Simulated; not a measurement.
## LaTe: from pressures at one cell to lattice constants

Space group Fm-3m (No. 225). a = 6.494 Å, b = 6.494 Å, c = 6.494 Å, α = 90.00°, β = 90.00°, γ = 90.00°
```tsv
atom	site	symmetry	x	y	z
La	4a	m-3m	0.0000	0.0000	0.0000
Te	4b	m-3m	0.5000	0.0000	0.0000
```

The runs use the primitive cell with vectors (0.000, 3.247, 3.247), (3.247, 0.000, 3.247), (3.247, 3.247, 0.000) Å, to which the k mesh refers.

The structure is cubic, space group Fm-3m (No. 225). The conventional cell has a = 6.494 Å, b = 6.494 Å, c = 6.494 Å, α = 90.00°, β = 90.00°, γ = 90.00°. La (site symmetry m-3m) is surrounded by 6 Te at 3.25 Å. Around Te (site symmetry m-3m) lie 6 La at 3.25 Å.

Structure from Materials Project entry mp-1560 (possibly hypothetical), not relaxed further.

No spin–orbit coupling, which matters for the heavy atoms here.

All-electron LAPW, scalar-relativistic.

Numerical set-up: a Γ-centred 9×9×9 k mesh, Fermi–Dirac smearing of 0.05 eV, basis error target 1 meV/atom, no spin polarisation.

With r²SCAN, a Birch–Murnaghan fit over five volumes gives V0 = 34.25 Å³/atom, B0 = 57.7 GPa and B0′ = 4.48. At the listed cell (34.24 Å³/atom) the functionals give these pressures:

```csv
functional,P (GPa)
r²SCAN,0.02
LDA,-3.93
PBEsol,-2.66
PBE,-0.17
```

**Question.** Taking the stiffness at this cell, B = B0 + B0′P = 57.8 GPa, to hold for all functionals, estimate each one's zero-pressure volume for this shape.

**Answer.** Murnaghan's form from the cell, V0 = V (1 − B0′P/B)^(−1/B0′), gives LDA 32.27, PBEsol 32.83, PBE 34.14 Å³/atom, against 34.25 for r²SCAN; in length, LDA -2.0 %, PBEsol -1.4 %, PBE -0.1 % from r²SCAN. Each functional's own stiffness differs, by 20 to 30 % at times, and the shifts of volume are uncertain by as much.

**Question.** A second PBE run at V/V(cell) = 0.96 gives 2.25 GPa. Use both PBE points to improve its estimate.

**Answer.** The mean modulus over that step is −ΔP/Δln V = 59 GPa. A Murnaghan curve with the same B0′ through both points has B0 = 55 GPa and V0 = 34.13 Å³/atom, which confirms the first estimate of 34.14.

Run times: 9 timed runs behind this (inputs of 2 atoms) took 13 to 24 s of wall time each (median 16 s), on one thread of Arm Neoverse V1 (where recorded). Launch command of the longest: `dft run input.yaml --threads 1 --pin off --max-ram 2048MiB --backend cpu --events-out ev --progress --plain --runs-dir out`. Some hosts were shared with other jobs. The program was a development build.
